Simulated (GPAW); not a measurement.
Sn2Pt:

```xyz
3
Lattice="0.0000 3.2125 3.2125 3.2125 0.0000 3.2125 3.2125 3.2125 0.0000" Properties=species:S:1:pos:R:3 pbc="T T T"
Pt    0.0000    0.0000    0.0000
Sn    4.8187    4.8187    4.8187
Sn    1.6062    1.6062    1.6062
```

```yaml
Program: GPAW 26.7.0
Task: relaxation of cell and atoms
Functional: PBEsol
Dispersion: D3(BJ)
Potentials_or_basis: PAW data sets generated in the run's folder for this functional
Cutoff: 600 eV
Basis: pw
k_mesh: 7 × 7 × 7
Occupations: fermi-dirac, width 0.05 eV
Spin: no spin polarisation
```

At the start: pressure -2.3 GPa; volume 22.10 Å³/atom.

Where does the relaxation end?

Over 3 steps the energy falls by 3.1 meV/atom and the volume is 21.66 Å³/atom (-2.0 %); space group Fm-3m (No. 225, to 0.05 Å).

The path:
| step | energy change (eV) | largest force (eV/Å) | pressure (GPa) | volume (Å³) |
| --- | --- | --- | --- | --- |
| 1 | 0.0000 | 0.0000 | -2.28 | 66.31 |
| 2 | -0.0038 | 0.0000 | -1.78 | 66.01 |
| 3 | -0.0094 | 0.0000 | 0.05 | 64.98 |

Final structure:
```yaml
crystal:
  lattice:
    - [0.00000, 3.19100, 3.19100]
    - [3.19100, 0.00000, 3.19100]
    - [3.19100, 3.19100, 0.00000]
  atoms:
    - { symbol: Pt, position: [0.00000, 0.00000, 0.00000] }
    - { symbol: Sn, position: [0.75000, 0.75000, 0.75000] }
    - { symbol: Sn, position: [0.25000, 0.25000, 0.25000] }
```

Caveat: the real-space grid changes only in steps as the cell moves; pairwise dispersion overbinds metals, which lowers pressure and volume.

Timing: a run of the PBEsol+D3(BJ) cell relaxation behind this (3 atoms in its input) took 1.9 min of wall time on one thread of Arm Neoverse V1. The host was shared with other jobs, which can slow a run.
